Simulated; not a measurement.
The system is ScF3.

```
Sc F
1.0
     4.01245    0.00000    0.00000
     0.00000    4.01245    0.00000
     0.00000    0.00000    4.01245
Sc F
1 3
Direct
  0.00000 0.00000 0.00000
  0.00000 0.00000 0.50000
  0.00000 0.50000 0.00000
  0.50000 0.00000 0.00000
```

Base run:

```yaml
Program: an electronic-structure code
Functional: PBEsol
Potentials_or_basis: built-in PAW
Cutoff: 420 eV
Density_cutoff: 1680 eV
k_mesh: 7 × 7 × 7
Occupations: fermi-dirac, width 0.05 eV
Spin: no spin polarisation
Hubbard_terms: Sc d U = 5 eV
```

Its results: band gap on the k mesh 7.56 eV, indirect (least direct gap 8.10 eV); pressure 4.6 GPa.

Question: The run is repeated on the same cell with these changes: hubbard terms from Sc d U = 5 eV to Sc d U = 6 eV. What comes out?

Answer: Band gap on the k mesh 7.68 eV, indirect (least direct gap 8.23 eV); pressure 5.4 GPa.

Caveats: the PAW data sets come from PBE, with cores solved anew for the run's functional, which leaves a small shift of forces and pressure.

A k mesh can miss the band edges.

Not every run made on this cell is shown here.

Time and hardware: of two timed runs behind this (PBEsol+U band structure; inputs of 4 atoms), the shorter needed 5.5 s of wall time and the longer 6 s, on one thread of Intel Xeon at 2.3 GHz. The hosts were shared, so the times are rough. The program was a development build.
